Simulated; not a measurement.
Wanted: the native input for a run.

- Task: relaxation of cell and atoms
- Functional: HF
- Potentials or basis: built-in PAW
- Cutoff: 420 eV (not typed: the program's choice for these potentials)
- k mesh: 4 × 4 × 4
- Occupations: fermi-dirac, width 0.05 eV
- Spin: no spin polarisation

The system is SnS.

```
Sn S
1.0
     0.00000    3.26514    3.26514
     3.26514    0.00000    3.26514
     3.26514    3.26514    0.00000
Sn S
1 1
Direct
  0.00000 0.00000 0.00000
  0.25000 0.25000 0.25000
```

Measurements of this composition are mostly on another form, of space group No. 62.

These files were run (other wordings do the same):

input

```
crystal:
  lattice:
    - [0.0, 3.265142, 3.265142]
    - [3.265142, 0.0, 3.265142]
    - [3.265142, 3.265142, 0.0]
  atoms:
    - { symbol: Sn, position: [0.0, 0.0, 0.0] }
    - { symbol: S, position: [0.25, 0.25, 0.25] }
hamiltonian:
  xc: hf
  pseudopotentials: { kind: paw }
kpoints:
  mp_grid: { grid: [4, 4, 4] }
scf:
  occupations: { method: fermi_dirac, width: 0.05 }
output:
  forces: true
  stress: true
  eigenvalues: true
  write_density: true
  write_potential: true
  elf: true
  volumetric_format: npy
relax:
  f_tol: 0.01
  max_steps: 40
  cell: { stress_tol: 0.05 }
```

Results of the run:

| Quantity | Value |
| --- | --- |
| Relaxed volume | 37.67 Å³/atom |
| Relaxed cell | a = 4.741 Å, b = 4.741 Å, c = 4.741 Å, α = 60.00°, β = 60.00°, γ = 60.00° |
| Space group after relaxing (to 0.05 Å) | F-43m (No. 216) |
| Energy gained by relaxing | 27.5 meV/atom |
| Ionic steps | 5 |
| Pressure after relaxing | 0.0 GPa |
| Band gap on the k mesh | 5.11 eV, indirect (least direct gap 5.80 eV) |

Caveat: the plane-wave basis is chosen anew once the cell has moved, so the energies of steps on either side of that aren't comparable; spin-orbit coupling is left out, which moves the levels of the heavy elements; the PAW data sets come from PBE, with cores solved anew for the run's functional, which leaves a small shift of forces and pressure.

It took 76 s on 1 × NVIDIA H100 80GB HBM3 with 2 threads of AMD EPYC 7R13 Processor (Zen 3), with other jobs on the host, peak memory 1.8 GiB.
